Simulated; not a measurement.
Is this ScF₃ structure a true minimum?

It was relaxed at this level from a measured cell (COD).

Method: DFT PBE, scalar-relativistic, plane waves, PAW. Plane waves to 420 eV, a k mesh through Γ of 6×6×6 on the computed 12-atom cell and Gaussian smearing (0.02 eV); no spin polarisation.

The cell below (12 atoms, space group P6/mmm (No. 191)) is relaxed within its symmetry.

```xyz
12
Lattice="7.8951 0.0000 0.0000 -3.9476 6.8374 0.0000 0.0000 0.0000 4.0632" Properties=species:S:1:pos:R:3 pbc="T T T"
Sc    3.9476    0.0000    0.0000
Sc    1.9738    3.4187    0.0000
Sc   -1.9738    3.4187    0.0000
F     0.0000    2.9271    0.0000
F     5.3602    1.4635    0.0000
F     1.4126    5.3738    0.0000
F     3.9476    3.9103    0.0000
F    -1.4126    5.3738    0.0000
F     2.5349    1.4635    0.0000
F     3.9476    0.0000    2.0316
F     1.9738    3.4187    2.0316
F    -1.9738    3.4187    2.0316
```

For the test it was strained at random (σ = 1.5 % a component), the atoms were moved at random (σ = 0.05 Å), and all was relaxed again on a coarse 4×3×3 mesh (in the run’s order of axes) with 0.10 eV smearing, with no symmetry imposed.

Task: What happens?

Result: It returns, within 1 meV/atom of the unmoved cell on that mesh and with the same symmetry when read at 0.1 Å (C2/m at 0.01 Å, so small strains and shifts remain). So it is stable against the distortions that fit this cell and that this random move excites. Modes that don't fit the cell aren't tested.

Wall times with 12 atoms in the input, where recorded: PBE single point, 3.7 s; PBE cell relaxation (2 runs), 96 s to 2 min each. They ran on one thread of AMD EPYC 7R43 (Zen 3). Launch command: `dft run input.yaml --threads 1 --pin off --max-ram 2560MiB --backend cpu --events-out ev --progress --plain --runs-dir out`. Each time covers all that its run computed. The hosts were shared, so the times are rough. The program was a development build.
